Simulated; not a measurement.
Single points with PBE, PAW, spin-restricted, at the geometries given.

Problem. Which of them gave these results: no gap, pressure -4.6 GPa, largest force 0.00 eV/Å, largest positive Bader charge +1.09 e?
A.
CaH (420 eV, 11×11×11 mesh on the cell that ran, as a rule the primitive one, cold 0.0361 eV)
Space group Fm-3m (No. 225). a = 5.476 Å, b = 5.476 Å, c = 5.476 Å, α = 90.00°, β = 90.00°, γ = 90.00°
```
atom  site  symmetry       x       y       z
   H    4a      m-3m  0.0000  0.0000  0.0000
  Ca    4b      m-3m  0.5000  0.0000  0.0000
```
B.
BP (420 eV, 10×10×10 mesh on the cell that ran, as a rule the primitive one, fermi-dirac 0.0487 eV)
Space group F-43m (No. 216). a = 4.533 Å, b = 4.533 Å, c = 4.533 Å, α = 90.00°, β = 90.00°, γ = 90.00°
```
atom  site  symmetry       x       y       z
   P    4d      -43m  0.2500  0.2500  0.7500
   B    4a      -43m  0.0000  0.0000  0.0000
```
C.
ZrOs (420 eV, 8×8×8 mesh on the cell that ran, as a rule the primitive one, cold 0.0121 eV)
```cif
data_structure
_symmetry_space_group_name_H-M 'Pm-3m'
_symmetry_Int_Tables_number 221
_cell_length_a 3.2300
_cell_length_b 3.2300
_cell_length_c 3.2300
_cell_angle_alpha 90.000
_cell_angle_beta 90.000
_cell_angle_gamma 90.000
_cell_volume 33.70
loop_
_atom_site_label
_atom_site_type_symbol
_atom_site_symmetry_multiplicity
_atom_site_Wyckoff_symbol
_atom_site_fract_x
_atom_site_fract_y
_atom_site_fract_z
_atom_site_occupancy
Os1 Os 1 a 0.00000 0.00000 0.00000 1
Zr1 Zr 1 b 0.50000 0.50000 0.50000 1
```

Solution. A. The others gave BP: gap 1.24 eV, 1.7 GPa; ZrOs: no gap, 11.0 GPa.

Origins: BP, a database entry at a rescaled volume; CaH, a known structure type with other elements, at an estimated volume; ZrOs, a known structure type with other elements, at an estimated volume.

Time and hardware: 3 timed runs behind this (inputs of 2 atoms) needed 6.4 to 21 s of wall time each, on one thread (processor not recorded). The program was a development build.
